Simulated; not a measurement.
# MnPt3 (Pm-3m): a series of runs, part 2 of 2

The steps go on from the part before.

**4. Single point, PBE, collinear spin, random start**

input.yaml reads:

```yaml
crystal:
  lattice:
    - [3.9, 0.0, 0.0]
    - [0.0, 3.9, 0.0]
    - [0.0, 0.0, 3.9]
  atoms:
    - { symbol: Pt, position: [0.5, 0.5, 0.0] }
    - { symbol: Pt, position: [0.5, 0.0, 0.5] }
    - { symbol: Pt, position: [0.0, 0.5, 0.5] }
    - { symbol: Mn, position: [0.0, 0.0, 0.0], spin: 4.24 }
hamiltonian:
  xc: pbe
  pseudopotentials: { kind: paw }
magnetization:
  spin_polarized: true
kpoints:
  mp_grid: { grid: [7, 7, 7] }
scf:
  occupations: { method: fermi_dirac, width: 0.05 }
output:
  forces: true
  stress: true
  eigenvalues: true
```

Potentials or basis: built-in PAW.

Launch:

```
$ dft run input.yaml --threads 2 --pin off --max-ram 5632MiB --backend cpu --events-out ev --progress --plain --runs-dir out
```

Log:

```text
Warning: RAYON_NUM_THREADS=2 ignored (pool sized by the plan → 2); use --threads N
Engine: dft, aarch64-unknown-linux-gnu
Pseudopotentials: kind: paw
Pseudopotential: Pt, paw, valence charge 18, recommended cutoff 420 eV (normal), Pt.paw
Pseudopotential: Mn, paw, valence charge 15, recommended cutoff 420 eV (normal), Mn.paw
Functional definition: PBE
  parameter kappa = 0.804
  parameter beta = 0.06672455060314922
  exchange = pbe_x(kappa = kappa, mu = beta*pi^2/3)
  correlation = pbe_c(beta = beta)
Crystal: 4 atoms, lattice volume = 59.319 Å³
Basis set: ecut = 420 eV, 1189 PW (Γ), exchange–correlation on 54×54×54 points (8 copies of the dense FFT grid, shifted against one another)
Bands: 44, of which v1, the nominal top of the filled ones, is band 35 counted from 1 (34 counted from 0)
Symmetry: 48 space group operations
Space group: Pm-3m (ITA 221), of the structure as read, at distance tolerance 3.9e-5 Å
Magnetic group: BNS 221.92 (UNI 1594), of the structure as read, at distance tolerance 3.9e-5 Å
k-points: 20 of 343
Non-local potential: Pt, projectors of the file, l = 0: 3, l = 1: 2, l = 2: 2, l = 3: 1
Non-local potential: Mn, projectors of the file, l = 0: 3, l = 1: 2, l = 2: 3, l = 3: 1
PAW form: soft (Blöchl's): semilocal exchange-correlation on the pseudo side does not see the compensation charge
PAW one-centre angular grid: Pt, 590 points (default); XC on 64 Gauss nodes
PAW one-centre angular grid: Mn, 590 points (default); XC on 64 Gauss nodes
Initial density: superposition of atomic densities (chi_scale 0.1, normalization cell, long waves kept (reshape's long-wave potential 0.00 eV rms))
Starting moments: Σ|m| = 4.24 μB on 1 of 4 sites
Initial wavefunctions: pseudopotential atomic-orbital guess
Functional: x = pbe(κ = 0.804, μ = 0.2195149727645171), c = pbe(β = 0.06672455060314922)
SCF iter   1: F=—  HF=-41471.995564 eV  |F-HF|=—  |Δ(HF+E_count)|=         —  Δρ=1.11e-1 (↑7.73e-2 ↓1.11e-1)  dr2=3.06e1  dr2_m=1.95e-1  M=4.067 μB ∫|m|=4.138 μB  β_m=0.30  ethr=3.10e-3  ⟨swp⟩=5.7  Hψ=5653  notcnv=0  defer=10
Mixer restart at iter 1: flushing history
preconditioner: auto → Kerker (q_TF=auto, 2.798 Å⁻¹)  [metal: Δε(μ)=0.060 eV  Ē_g=8.183 eV  σ=0.050 eV  W_gap=0.29  n_scr=26 (ndim 8)  ℏωp=29.3 eV  f_vac=0.000  D(μ)=2.50/eV (n_scr^D=18)]
spin=Collinear: Kerker preconditioning applied to the charge; magnetization (m = ρ↑ − ρ↓) channel mixes plain (no charge-response kernel on spin).
SCF iter   2: F=—  HF=-41470.606852 eV  |F-HF|=—  |Δ(HF+E_count)|=    1.39e0  Δρ=5.56e-2 (↑3.67e-2 ↓5.56e-2)  dr2=8.32e0  dr2_m=6.76e-2  M=4.095 μB ∫|m|=4.228 μB  β_m=0.42  ethr=3.10e-3  ⟨swp⟩=3.0  Hψ=3461  notcnv=0  defer=69
SCF iter   3: F=—  HF=-41469.358066 eV  |F-HF|=—  |Δ(HF+E_count)|=    1.25e0  Δρ=1.43e-2 (↑1.14e-2 ↓1.43e-2)  dr2=7.26e-1  dr2_m=5.35e-3  M=4.170 μB ∫|m|=4.362 μB  β_m=0.50  ethr=3.10e-3  ⟨swp⟩=2.2  Hψ=2994  notcnv=0  defer=76
SCF iter   4: F=—  HF=-41469.227364 eV  |F-HF|=—  |Δ(HF+E_count)|=   1.31e-1  Δρ=8.20e-3 (↑7.25e-3 ↓8.20e-3)  dr2=8.99e-2  dr2_m=3.11e-3  M=4.213 μB ∫|m|=4.434 μB  β_m=0.75  ethr=1.05e-3  ⟨swp⟩=2.1  Hψ=2352  notcnv=0  defer=92
SCF iter   5: F=—  HF=-41469.278436 eV  |F-HF|=—  |Δ(HF+E_count)|=   5.11e-2  Δρ=4.69e-3 (↑2.25e-3 ↓4.69e-3)  dr2=2.67e-2  dr2_m=1.03e-3  M=4.226 μB ∫|m|=4.464 μB  β_m=0.87  ethr=1.30e-4  ⟨swp⟩=2.1  Hψ=2942  notcnv=0  defer=94
SCF iter   6: F=—  HF=-41469.282303 eV  |F-HF|=—  |Δ(HF+E_count)|=   3.87e-3  Δρ=1.93e-3 (↑1.93e-3 ↓6.87e-4)  dr2=1.02e-3  dr2_m=7.74e-4  M=4.231 μB ∫|m|=4.473 μB  β_m=0.94  ethr=3.86e-5  ⟨swp⟩=2.1  Hψ=3100  notcnv=0  defer=98
SCF iter   7: F=—  HF=-41469.282357 eV  |F-HF|=—  |Δ(HF+E_count)|=   5.42e-5  Δρ=7.77e-4 (↑1.92e-4 ↓7.77e-4)  dr2=2.40e-4  dr2_m=1.06e-4  M=4.231 μB ∫|m|=4.474 μB  β_m=0.83  ethr=1.48e-6  ⟨swp⟩=2.3  Hψ=2545  notcnv=0  defer=97
SCF iter   8: F=—  HF=-41469.282309 eV  |F-HF|=—  |Δ(HF+E_count)|=   4.83e-5  Δρ=1.69e-4 (↑1.19e-4 ↓1.69e-4)  dr2=1.16e-5  dr2_m=9.11e-6  M=4.230 μB ∫|m|=4.473 μB  β_m=0.91  ethr=3.48e-7  ⟨swp⟩=1.6  Hψ=2227  notcnv=0  defer=97
SCF iter   9: F=—  HF=-41469.282310 eV  |F-HF|=—  |Δ(HF+E_count)|=   7.35e-7  Δρ=5.06e-5 (↑5.06e-5 ↓2.11e-5)  dr2=1.58e-6  dr2_m=5.47e-7  M=4.229 μB ∫|m|=4.472 μB  β_m=0.96  ethr=1.68e-8  ⟨swp⟩=2.3  Hψ=2505  notcnv=0  defer=97
SCF iter  10: F=—  HF=-41469.282310 eV  |F-HF|=—  |Δ(HF+E_count)|=   2.02e-7  Δρ=9.26e-6 (↑9.26e-6 ↓4.01e-6)  dr2=9.26e-8  dr2_m=1.18e-8  M=4.229 μB ∫|m|=4.472 μB  β_m=0.98  ethr=2.29e-9  ⟨swp⟩=1.6  Hψ=1911  notcnv=0  defer=97
SCF iter  11: F=-41469.282309 eV  HF=-41469.282309 eV  |F-HF|=1.86e-9  |Δ(HF+E_count)|=   9.07e-9  Δρ=1.46e-6 (↑1.37e-6 ↓1.46e-6)  dr2=3.09e-9  dr2_m=3.32e-10  M=4.229 μB ∫|m|=4.472 μB  ethr=1.34e-10  ⟨swp⟩=7.6  Hψ=6705  notcnv=0
SCF 1 converged in 11 iterations: F = -41469.282309 eV  dr2 = 3.09e-9
SCF converged after 11 iterations
Magnetization: 4.2292 μB (36.6146 up, 32.3854 down)
Absolute magnetization: 4.4745 μB (∫|ρ↑−ρ↓|, with the PAW one-centre terms)
Spin contamination: 0.2172 ħ² per cell (⟨S²⟩ above its minimum at these occupations)
Per-site moments (μB) at R_I (Å): [(0.15551253270705476, 1.1375580342338585), (0.15551253270705392, 1.1375580342338585), (0.15551253270705484, 1.1375580342338585), (3.760545353550114, 1.1375580342338585)]
Free energy (F): -41469.282309 eV
Harris-Foulkes:  -41469.282309 eV  (|F-HF|=1.86e-9)
Internal energy: -41469.259127 eV  (E = F + TS)
E sigma→0 (E₀):  -41469.270718 eV
Entropy (-TS):   -0.023182 eV (-5.796 meV/atom)
Fermi energy:    21.481924 eV
--- Per-component energies (eV) ---
  E_band       = -628.942311
  E_kinetic    = 2216.097375
  E_local      = -6259.923994  (includes V_loc(G=0)·N_el)
  E_nonlocal   = 845.218815
  E_hartree    = 2396.918506
  E_xc         = -899.619479
  E_vxc        = -1054.804845  (∫ρ·V_xc dr)
  E_paw        = -29665.396263  (= ΣΔE_a)
  E_vpaw       = -1169.364929  (= ΣTr[D̂ρ^β])
  E_aug_tail   = 0.000549  (compensation charges beyond the density's cutoff)
  E_ewald      = -10102.554636
  E_smearing   = -0.023182  (= −TS)
  E_closure    = 0.000000  (closes the sum)
  Σ components = -41469.282309   (vs F -41469.282309, Δ=0.00e0)
--- Forces (eV/Å), atoms counted from 1 ---
  atom   1  Pt     0.00000000    -0.00000000     0.00000000
  atom   2  Pt     0.00000000    -0.00000000     0.00000000
  atom   3  Pt     0.00000000     0.00000000    -0.00000000
  atom   4  Mn    -0.00000000     0.00000000     0.00000000
  max |Σ_I F_I| component: 2.19e-28 eV/Å
--- Stress (GPa, compression-positive) ---
        4.753313      -0.000000       0.000000
       -0.000000       4.753313       0.000000
       -0.000000       0.000000       4.753313
  P = ⅓ Tr σ = 4.7533 GPa (47.533 kbar)
--- Band table (eV; the first three rows and the last of 40) ---
  k-point 0 ↑: bands = ["-77.0406", "-77.0045", "-77.0045", "-59.5558", "-31.4461", "-31.4461", "-31.4461", "-31.2038", "-31.2038", "-31.2038", "-31.1066", "-31.1066", "-31.1066", "-28.2930", "-28.2930", "-28.2930", "11.6978", "14.4783", "15.0931", "15.0931", "15.2953", "15.2953", "15.2953", "18.1099", "18.1099", "18.1099", "19.8442", "19.8442", "21.0550", "21.0550", "21.2577", "21.2577", "21.2577", "21.5567", "22.0194", "22.0194", "22.0194", "23.2265", "23.2265", "23.2265", "29.8495", "29.8495", "31.5858", "32.4808"]
  k-point 1 ↑: bands = ["-77.0390", "-77.0061", "-77.0045", "-59.5558", "-31.4368", "-31.4368", "-31.4301", "-31.2065", "-31.2065", "-31.2045", "-31.1237", "-31.1131", "-31.1131", "-28.2945", "-28.2936", "-28.2936", "11.9619", "14.6468", "15.1708", "15.3012", "15.3918", "15.4514", "15.4514", "17.9604", "18.2169", "18.2169", "19.6913", "19.8994", "20.4927", "20.4927", "20.8093", "20.9484", "21.2549", "21.3353", "21.3718", "21.3718", "22.0201", "22.0807", "24.5152", "24.5152", "29.6977", "30.0248", "32.3092", "32.5132"]
  k-point 2 ↑: bands = ["-77.0347", "-77.0103", "-77.0045", "-59.5558", "-31.4132", "-31.4132", "-31.3852", "-31.2159", "-31.2159", "-31.2059", "-31.1710", "-31.1271", "-31.1271", "-28.2976", "-28.2948", "-28.2948", "12.7091", "15.0433", "15.3447", "15.6574", "15.8623", "15.9118", "15.9118", "17.5777", "18.4923", "18.4923", "19.1567", "19.1567", "19.2664", "20.0475", "20.0950", "20.2422", "20.4430", "20.6406", "20.6406", "20.9659", "21.2494", "22.0216", "26.4017", "26.4017", "29.3532", "29.4648", "31.7005", "31.7005"]
  k-point 19 ↓: bands = ["-76.9105", "-76.9087", "-76.9087", "-55.4512", "-31.4475", "-31.2390", "-31.2378", "-31.2378", "-31.0382", "-31.0382", "-30.9609", "-30.9609", "-30.9597", "-24.2739", "-24.2732", "-24.2732", "14.7799", "14.9877", "14.9877", "15.1019", "17.6487", "17.6487", "17.8473", "18.3446", "18.7243", "18.7243", "19.3611", "19.3611", "20.2122", "20.3636", "20.3636", "21.0756", "21.7287", "22.3656", "22.3656", "23.3687", "23.3687", "23.8503", "23.9424", "23.9424", "27.5038", "27.5038", "28.1656", "30.1068"]
```

Run time: 5 s. Hardware: 2 threads of Arm Neoverse V1, shared host; peak memory 0.4 GiB.

What came out:

| Quantity | Value |
| --- | --- |
| Free energy | -41469.2823 eV |
| Pressure | 4.8 GPa |
| Band gap on the k mesh | none (metal or under the smearing width) |
| Net moment | 4.23 μB per cell |
| Absolute moment | 4.47 μB per cell |
| Site moments | Pt +0.16; Mn +3.76 μB |

**5. Single point, PBE, collinear spin, ferromagnetic start**

input.yaml: that of step 4 with these lines changed.

```diff
@@ -9,3 +9,3 @@
     - { symbol: Pt, position: [0.0, 0.5, 0.5] }
-    - { symbol: Mn, position: [0.0, 0.0, 0.0], spin: 4.24 }
+    - { symbol: Mn, position: [0.0, 0.0, 0.0], spin: 5.5 }
 hamiltonian:
```

Launch:

```
$ dft run input.yaml --threads 2 --pin off --max-ram 5632MiB --backend cpu --events-out ev --progress --plain --runs-dir out
```

Wall time 5 s (2 threads of Arm Neoverse V1, shared host); peak memory 0.4 GiB.

Results (log left out):

```
Free energy            : -41469.2823 eV
Pressure               : 4.8 GPa
Band gap on the k mesh : none (metal or under the smearing width)
Net moment             : 4.23 μB per cell
Absolute moment        : 4.47 μB per cell
Site moments           : Pt +0.16; Mn +3.76 μB
```

Levels at points of the mesh, in eV from the Fermi level:
Spin up:
```
           k point  band 33  band 34  band 35  band 36  band 37  band 38  band 39  band 40
(0.00, 0.00, 0.00)    -0.22     0.07     0.54     0.54     0.54     1.74     1.74     1.74
```
Spin down:
| k point | band 29 | band 30 | band 31 | band 32 | band 33 | band 34 | band 35 | band 36 |
| --- | --- | --- | --- | --- | --- | --- | --- | --- |
| (0.00, 0.00, 0.00) | 0.22 | 0.69 | 0.69 | 0.69 | 1.94 | 1.94 | 1.94 | 2.20 |

The run has no spin-orbit coupling, so splittings on Pt are missing.

**6. Overview**

| spin | gap on the mesh (eV) | pressure (GPa) | moment (μB) |
| --- | --- | --- | --- |
| off | none | -5.5 | - |
| collinear, ferromagnetic start | none | 4.8 | 4.23 |
| collinear, random start | none | 4.8 | 4.23 |

Alike in all rows: task single point; level PBE; potentials or basis built-in PAW; cell as given; k mesh 7 × 7 × 7; cutoff (eV) 420; smearing fermi-dirac 0.05 eV.

Every run on the cell as given and a fine mesh finds a metal.

Absolute energies hang on the potentials; compare differences alone.
